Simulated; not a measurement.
# SCF log, Fe3Pt

We look at Fe3Pt: a measured crystal structure (space group Pm-3m), with 4 atoms per cell. Source: COD entry 1523353; the sample's temperature and pressure aren't taken into account, and it need not be the stable phase.

Computed with an electronic-structure code, DFT, r2SCAN, PAW, plane waves, scalar-relativistic.

Input file:

```yaml
crystal:
  lattice:
    - [3.73, 0.0, 0.0]
    - [0.0, 3.73, 0.0]
    - [0.0, 0.0, 3.73]
  atoms:
    - { symbol: Fe, position: [0.0, 0.5, 0.5], spin: 4.067 }
    - { symbol: Fe, position: [0.5, 0.0, 0.5], spin: 4.067 }
    - { symbol: Fe, position: [0.5, 0.5, 0.0], spin: 4.066 }
    - { symbol: Pt, position: [0.0, 0.0, 0.0] }
magnetization:
  spin_polarized: true
  initial_magnetization: 12.2
  spin_locking: { lock_magnetization: hard }
hamiltonian:
  xc: r2scan
  pseudopotentials: { kind: paw }
basis:
  ecutwfc: 500
kpoints:
  mp_grid: { grid: [7, 7, 7] }
scf:
  occupations: { method: fermi_dirac, width: 0.05 }
  lower_state_search: "off"
  max_iter: 150
output:
  forces: true
  stress: true
```

What the program printed (shortened):

```
Warning: This run holds its total moment fixed (magnetization.spin_locking.lock_magnetization: hard) and mixes its density by anderson or broyden (scf.mixing.algorithm, typed or taken by auto). Slabs with a fixed moment have converged under broyden above another state at the same moment, at the default mixing steps and at smaller ones, and under scf.lower_state_search: standard, light or off a state that such a mixer converges on is not tested for a lower one by that SCF's own steps. [...]
Warning: output.stress: scf.convergence.dr2_threshold = 1e-7 eV (the SCF's general default) is looser than the 4e-10 eV advised for a printed stress (1e-10 eV for each atom of the cell: 4). [...]
Pseudopotentials: kind: paw
Pseudopotential: Fe, paw, valence charge 16, recommended cutoff 500 eV (meta_gga), Fe.paw
Pseudopotential: Pt, paw, valence charge 18, recommended cutoff 500 eV (meta_gga), Pt.paw
Functional definition: r2SCAN
Crystal: 4 atoms, lattice volume = 51.895 Å³
Basis set: ecut = 500 eV, 1357 PW (Γ), exchange–correlation on 120×120×120 points (64 copies of the dense FFT grid, shifted against one another)
Bands: 47, of which v1, the nominal top of the filled ones, is band 33 counted from 1 (32 counted from 0)
Symmetry: 16 space group operations
Space group: P4/mmm (ITA 123), of the structure as read, at distance tolerance 3.7e-5 Å
Magnetic group: BNS 123.339 (UNI 999), of the structure as read, at distance tolerance 3.7e-5 Å
k-points: 40 of 343
Non-local potential: Fe, projectors of the file, l = 0: 3, l = 1: 2, l = 2: 3, l = 3: 1
Non-local potential: Pt, projectors of the file, l = 0: 3, l = 1: 2, l = 2: 2, l = 3: 1
PAW frozen core: Fe, regenerated for the run's functional (the file was generated under x = pbe(κ = 0.804, μ = 0.2195149727645171), c = pbe(β = 0.06672455060314922))
PAW frozen core: Pt, regenerated for the run's functional (the file was generated under x = pbe(κ = 0.804, μ = 0.2195149727645171), c = pbe(β = 0.06672455060314922))
Initial density: superposition of atomic densities (chi_scale 0.1, normalization cell)
Starting moments: Σ|m| = 12.2 μB on 3 of 4 sites
Initial wavefunctions: pseudopotential atomic-orbital guess
Functional: x = r2scan, c = r2scan; τ floored in thin density (d = 2e-4 eV/Å³)
SCF iter   1: F=—  HF=-25991.711938 eV  |F-HF|=—  |Δ(HF+E_count)|=         —  Δρ=7.73e-2 (↑2.67e-2 ↓7.73e-2)  dr2=5.72e0  dr2_τ=2.39e-1  dr2_m=7.22e-1  M=12.200 μB ∫|m|=12.200 μB  β_m=1.20  ethr=3.10e-3  ⟨swp⟩=6.5  Hψ=13062  notcnv=0  defer=2
preconditioner: auto → Kerker (q_TF=auto, 2.840 Å⁻¹)  [metal: Δε(μ)=0.047 eV  Ē_g=8.484 eV  σ=0.050 eV  W_gap=0.22  n_scr=18 (ndim 8)  ℏωp=30.1 eV  f_vac=0.000  D(μ)=4.43/eV (n_scr^D=56)]
spin=Collinear: Kerker preconditioning applied to the charge; magnetization (m = ρ↑ − ρ↓) channel mixes plain (no charge-response kernel on spin).
SCF iter   2: F=—  HF=-25992.717216 eV  |F-HF|=—  |Δ(HF+E_count)|=    1.01e0  Δρ=3.19e-2 (↑2.65e-2 ↓3.19e-2)  dr2=1.72e0  dr2_τ=2.53e-2  dr2_m=6.44e-2  M=12.200 μB ∫|m|=12.219 μB  β_m=1.20  ethr=3.10e-3  ⟨swp⟩=2.1  Hψ=6197  notcnv=0  defer=332  κ⁻¹=1.0e0(r=1)
SCF iter   3: F=—  HF=-25992.514638 eV  |F-HF|=—  |Δ(HF+E_count)|=   2.03e-1  Δρ=1.68e-2 (↑1.68e-2 ↓1.50e-2)  dr2=4.00e-1  dr2_τ=8.07e-3  dr2_m=2.16e-3  M=12.200 μB ∫|m|=12.250 μB  β_m=1.20  ethr=2.61e-3  ⟨swp⟩=2.4  Hψ=4882  notcnv=0  defer=326  κ⁻¹=1.7e-1(r=2)
SCF iter   4: F=—  HF=-25992.723958 eV  |F-HF|=—  |Δ(HF+E_count)|=   2.09e-1  Δρ=8.73e-3 (↑8.73e-3 ↓8.70e-3)  dr2=1.05e-1  dr2_τ=1.13e-3  dr2_m=3.40e-4  M=12.200 μB ∫|m|=12.246 μB  β_m=1.20  ethr=6.06e-4  ⟨swp⟩=2.5  Hψ=5601  notcnv=0  defer=324  κ⁻¹=2.1e-2(r=3)
SCF iter   5: F=—  HF=-25992.829038 eV  |F-HF|=—  |Δ(HF+E_count)|=   1.05e-1  Δρ=4.72e-3 (↑4.30e-3 ↓4.72e-3)  dr2=1.88e-2  dr2_τ=5.44e-4  dr2_m=1.41e-4  M=12.200 μB ∫|m|=12.239 μB  β_m=1.20  ethr=1.60e-4  ⟨swp⟩=2.0  Hψ=5993  notcnv=0  defer=324  κ⁻¹=2.0e-3(r=4)
SCF iter   6: F=—  HF=-25992.849791 eV  |F-HF|=—  |Δ(HF+E_count)|=   2.08e-2  Δρ=2.46e-3 (↑2.40e-3 ↓2.46e-3)  dr2=4.99e-3  dr2_τ=1.47e-4  dr2_m=2.15e-5  M=12.200 μB ∫|m|=12.240 μB  β_m=1.20  ethr=2.85e-5  ⟨swp⟩=2.1  Hψ=6896  notcnv=0  defer=328  κ⁻¹=5.5e-4(r=5)
SCF iter   7: F=—  HF=-25992.852580 eV  |F-HF|=—  |Δ(HF+E_count)|=   2.79e-3  Δρ=9.30e-4 (↑9.30e-4 ↓8.80e-4)  dr2=8.87e-4  dr2_τ=1.47e-5  dr2_m=9.25e-6  M=12.200 μB ∫|m|=12.240 μB  β_m=1.20  ethr=7.57e-6  ⟨swp⟩=2.0  Hψ=6794  notcnv=0  defer=328  κ⁻¹=4.9e-5(r=6)
SCF iter   8: F=—  HF=-25992.854579 eV  |F-HF|=—  |Δ(HF+E_count)|=   2.00e-3  Δρ=6.34e-4 (↑4.52e-4 ↓6.34e-4)  dr2=4.82e-4  dr2_τ=7.15e-6  dr2_m=8.04e-6  M=12.200 μB ∫|m|=12.240 μB  β_m=1.20  ethr=1.34e-6  ⟨swp⟩=2.1  Hψ=4658  notcnv=0  defer=328  κ⁻¹=1.2e-5(r=7)
SCF iter   9: F=—  HF=-25992.854708 eV  |F-HF|=—  |Δ(HF+E_count)|=   1.29e-4  Δρ=2.02e-4 (↑2.02e-4 ↓1.40e-4)  dr2=2.80e-5  dr2_τ=6.91e-7  dr2_m=2.66e-6  M=12.200 μB ∫|m|=12.239 μB  β_m=1.20  ethr=7.30e-7  ⟨swp⟩=2.2  Hψ=5677  notcnv=0  defer=328  κ⁻¹=3.8e-6(r=8)
SCF iter  10: F=—  HF=-25992.854766 eV  |F-HF|=—  |Δ(HF+E_count)|=   5.85e-5  Δρ=1.80e-4 (↑1.57e-4 ↓1.80e-4)  dr2=2.78e-5  dr2_τ=4.40e-7  dr2_m=4.05e-7  M=12.200 μB ∫|m|=12.239 μB  β_m=1.20  ethr=4.25e-8  ⟨swp⟩=2.0  Hψ=5437  notcnv=0  defer=328  κ⁻¹=3.5e-6(r=8)
SCF iter  11: F=—  HF=-25992.854860 eV  |F-HF|=—  |Δ(HF+E_count)|=   9.40e-5  Δρ=1.11e-4 (↑8.96e-5 ↓1.11e-4)  dr2=1.21e-5  dr2_τ=1.46e-7  dr2_m=1.86e-7  M=12.200 μB ∫|m|=12.239 μB  β_m=1.20  ethr=4.21e-8  ⟨swp⟩=2.0  Hψ=5958  notcnv=0  defer=328  κ⁻¹=7.5e-6(r=8)
SCF iter  12: F=—  HF=-25992.854875 eV  |F-HF|=—  |Δ(HF+E_count)|=   1.53e-5  Δρ=4.13e-5 (↑3.70e-5 ↓4.13e-5)  dr2=2.09e-6  dr2_τ=2.69e-8  dr2_m=1.91e-8  M=12.200 μB ∫|m|=12.239 μB  β_m=1.20  ethr=1.83e-8  ⟨swp⟩=2.0  Hψ=6002  notcnv=0  defer=328  κ⁻¹=5.5e-6(r=8)
SCF iter  13: F=—  HF=-25992.854876 eV  |F-HF|=—  |Δ(HF+E_count)|=   8.15e-7  Δρ=2.51e-5 (↑2.30e-5 ↓2.51e-5)  dr2=7.01e-7  dr2_τ=1.19e-8  dr2_m=1.14e-8  M=12.200 μB ∫|m|=12.239 μB  β_m=1.20  ethr=3.17e-9  ⟨swp⟩=2.0  Hψ=3875  notcnv=0  defer=328  κ⁻¹=2.2e-5(r=8)
SCF iter  14: F=—  HF=-25992.854876 eV  |F-HF|=—  |Δ(HF+E_count)|=   2.93e-7  Δρ=1.22e-5 (↑1.22e-5 ↓1.20e-5)  dr2=1.05e-7  dr2_τ=3.88e-9  dr2_m=4.84e-9  M=12.200 μB ∫|m|=12.239 μB  β_m=1.20  ethr=1.06e-9  ⟨swp⟩=2.5  Hψ=5938  notcnv=0  defer=328  κ⁻¹=2.1e-5(r=8)
SCF iter  15: F=—  HF=-25992.854876 eV  |F-HF|=—  |Δ(HF+E_count)|=   1.60e-7  Δρ=7.05e-6 (↑6.00e-6 ↓7.05e-6)  dr2=3.10e-8  dr2_τ=1.09e-9  dr2_m=5.62e-10  M=12.200 μB ∫|m|=12.239 μB  β_m=1.20  ethr=1.52e-10  ⟨swp⟩=4.0  Hψ=11907  notcnv=0  κ⁻¹=3.0e-5(r=8)
SCF iter  16: F=-25992.854876 eV  HF=-25992.854876 eV  |F-HF|=8.62e-8  |Δ(HF+E_count)|=   9.32e-8  Δρ=4.75e-6 (↑4.52e-6 ↓4.75e-6)  dr2=1.85e-8  dr2_τ=5.20e-10  dr2_m=1.67e-10  M=12.200 μB ∫|m|=12.239 μB  ethr=4.70e-11  ⟨swp⟩=3.5  Hψ=9630  notcnv=0
SCF 1 converged in 16 iterations: F = -25992.854876 eV  dr2 = 1.85e-8
  greatest PAW one-centre occupation: 1.005 electrons in one spin orbital (limit 2), on the Fe atom at site 2 (counted from 0), in its partial waves of l = 1
this state was not tested for a lower state beside it, because the mixer in use, unlike msr1, does not test its closes by its own steps (another_mixer; see scf.mixing.algorithm and scf.lower_state_search)
SCF converged after 16 iterations
Magnetization: 12.2000 μB (39.1000 up, 26.9000 down)
Absolute magnetization: 12.2390 μB (∫|ρ↑−ρ↓|, with the PAW one-centre terms)
Spin contamination: 0.1211 ħ² per cell (⟨S²⟩ above its minimum at these occupations)
Per-site moments (μB) at R_I (Å): [(3.6653, 1.0879), (3.6653, 1.0879), (3.6653, 1.0879), (0.9192, 1.0879)]
Free energy (F): -25992.854876 eV
Harris-Foulkes:  -25992.854876 eV  (|F-HF|=8.62e-8)
Internal energy: -25992.838023 eV  (E = F + TS)
E sigma→0 (E₀):  -25992.846450 eV
Entropy (-TS):   -0.016854 eV (-4.213 meV/atom)
Fermi energy:    20.424403 (↑ 22.017346, ↓ 18.831461) eV
--- Per-component energies (eV) ---
  E_band       = -934.731548
  E_kinetic    = 1668.466511
  E_local      = -7925.804632  (includes V_loc(G=0)·N_el)
  E_nonlocal   = 878.703025
  E_hartree    = 3244.390917
  E_xc         = -588.574107
  E_vxc        = -839.543226  (∫ρ·V_xc dr)
  E_paw        = -13618.303266  (= ΣΔE_a)
  E_vpaw       = -1262.829269  (= ΣTr[D̂ρ^β])
  E_aug_tail   = 0.000999  (compensation charges beyond the density's cutoff)
  E_vtau       = 57.503838  (kinetic-family band-sum trace: ∫τ·v_τ [+ j·A + Jᵃ·Aᵃ] dr)
  E_ewald      = -9650.617551
  E_core_change = -1.099919  (= ΣΔE_core)
  E_smearing   = -0.016854  (= −TS)
  E_closure    = 0.000000  (closes the sum)
  Σ components = -25992.854876   (vs F -25992.854876, Δ=0.00e0)
--- Forces (eV/Å), atoms counted from 1 ---
  atom   1  Fe     0.00000000    -0.00000000     0.00000000
  atom   2  Fe    -0.00000000     0.00000000     0.00000000
  atom   3  Fe    -0.00000000    -0.00000000     0.00000000
  atom   4  Pt     0.00000000     0.00000000     0.00000000
  max |Σ_I F_I| component: 5.13e-29 eV/Å
--- Stress (GPa, compression-positive) ---
       22.921367       0.000000       0.000000
        0.000000      22.921367       0.000000
        0.000000       0.000000      22.921369
  P = ⅓ Tr σ = 22.9214 GPa (229.214 kbar)
```

The log names the space group P4/mmm, not the crystal's Pm-3m, as the starting moments make like atoms unequal.

r2SCAN tends to overstate moments and magnetic energies in itinerant metals.

The run took 15 s on 2 threads of x86-64 server CPU, on a shared host, peak memory 0.65 GiB.
